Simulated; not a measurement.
## Point defect: Ni on a Li site in Li$_{2}$Se

The calculation used DFT PBE, scalar-relativistic, plane waves, PAW. Run with 420 eV cutoff, 2×2×2 k-mesh, shifted by half a step, Gaussian smearing of 0.01 eV, collinear spin.

Host crystal, relaxed:

```xyz
3
Lattice="0.0000 3.0031 3.0031 3.0031 0.0000 3.0031 3.0031 3.0031 0.0000" Properties=species:S:1:pos:R:3 pbc="T T T"
Li    4.5046    4.5046    4.5046
Li    1.5015    1.5015    1.5015
Se    0.0000    0.0000    0.0000
```

Supercell of 48 atoms, rows in host cell vectors: -3 1 1; 1 1 -3; 1 -3 1. Atoms relax at the host's cell, keeping the symmetry that the supercell leaves at the site. The cell is small, so energies carry finite-size errors of tenths of an eV. The host's Kohn–Sham gap is 2.98 eV. Atoms are taken from and returned to the elements' standard states. Charged cells are corrected for image charges with the computed static dielectric tensor (mean 8.2) and aligned with the host's potential at far atoms (alignment terms reach 0.16 eV; the program doubts the alignment in some charges, where it is up to 0.14 eV). No band-filling term is added, and the Fermi level counts from the host's valence band top.

Starting moments were lost in some runs.

Defect: Ni on a Li site set at (0.750, 0.750, 0.750) of the host cell. Before relaxation its nearest neighbours are 4 Se at 2.60 Å, 6 Li at 3.00 Å.

| charge | E_f at the valence band top (eV) | over the neutral state (eV) | moment (μB) | largest move (Å) | atoms near the site |
| --- | --- | --- | --- | --- | --- |
| +1 | 2.15 | -0.78 | 2.00 | 0.12 | 4 Se at 2.48 Å, 6 Li at 3.04 Å |
| 0 | 2.93 | 0.00 | 1.00 | 0.05 | 4 Se at 2.55 Å, 6 Li at 2.96 Å |
| -1 | 5.15 | 2.21 | 0.00 | 0.15 | 4 Se at 2.58 Å, 6 Li at 2.86 Å |

Among the charges computed the stable one is +1 at the valence band top, changing to 0 at 0.78 eV, changing to -1 at 2.21 eV. In charge +1, 0 the cell has partly filled bands: a level of the defect may be part filled, the carrier may sit in the host's bands, or levels may cross between the k points, so transitions that involve it are doubtful.

Time and hardware: 7 of the runs behind this took 3.3 s to 2.5 min of wall time each (median 17 s), on 1 to 4 threads of AMD EPYC 7B13 (Zen 3) or Arm Neoverse V1 (where recorded). Of these: PBE single point, 11 s on 4 threads; PBE relaxation (3 runs), 1.8 to 2.5 min each on 4 threads. Launch command of the longest: `dft run input.yaml --threads 4 --pin off --max-ram 6144MiB --backend cpu --events-out ev --progress --plain --runs-dir out`. This isn't a like-for-like benchmark. Some machines were shared, and the program was a development build.
